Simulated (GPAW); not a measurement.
NaAlO3:

```xyz
5
Lattice="3.7544 0.0000 0.0000 0.0000 3.7544 0.0000 0.0000 0.0000 3.7544" Properties=species:S:1:pos:R:3 pbc="T T T"
Al    1.8772    1.8772    1.8772
Na    0.0000    0.0000    0.0000
O     0.0000    1.8772    1.8772
O     1.8772    0.0000    1.8772
O     1.8772    1.8772    0.0000
```

The cell comes from a database or a generator and needn't be the stable form of this composition.

| Quantity | Value |
| --- | --- |
| Program | GPAW 26.7.0 |
| Task | relaxation of cell and atoms |
| Functional | PBEsol |
| Potentials or basis | PAW data sets generated in the run's folder for this functional |
| Cutoff | 800 eV |
| Basis | pw |
| k mesh | 7 × 7 × 7 |
| Occupations | fermi-dirac, width 0.05 eV |
| Spin | no spin polarisation |

At the start: pressure -4.2 GPa; volume 10.58 Å³/atom.

Where does the relaxation end?

Over 3 steps the energy falls by 4.2 meV/atom and the volume is 10.24 Å³/atom (-3.2 %); space group Pm-3m (No. 221, to 0.05 Å).

Step by step:
| step | energy change (eV) | largest force (eV/Å) | pressure (GPa) | volume (Å³) |
| --- | --- | --- | --- | --- |
| 1 | 0.0000 | 0.0000 | -4.17 | 52.92 |
| 2 | -0.0031 | 0.0000 | -3.87 | 52.79 |
| 3 | -0.0211 | 0.0000 | 0.14 | 51.22 |

Final structure:
```
CELL_PARAMETERS angstrom
3.71371 0.00000 0.00000
0.00000 3.71371 0.00000
0.00000 0.00000 3.71371
ATOMIC_POSITIONS crystal
Al 0.50000 0.50000 0.50000
Na 0.00000 0.00000 0.00000
O 0.00000 0.50000 0.50000
O 0.50000 0.00000 0.50000
O 0.50000 0.50000 0.00000
```

Caveat: the real-space grid changes only in steps as the cell moves.

Time and hardware: the PBEsol cell relaxation behind this (5 atoms in its input) needed 61 s (wall time) on one thread of Arm Neoverse V1. The host was shared with other jobs, which can slow a run.
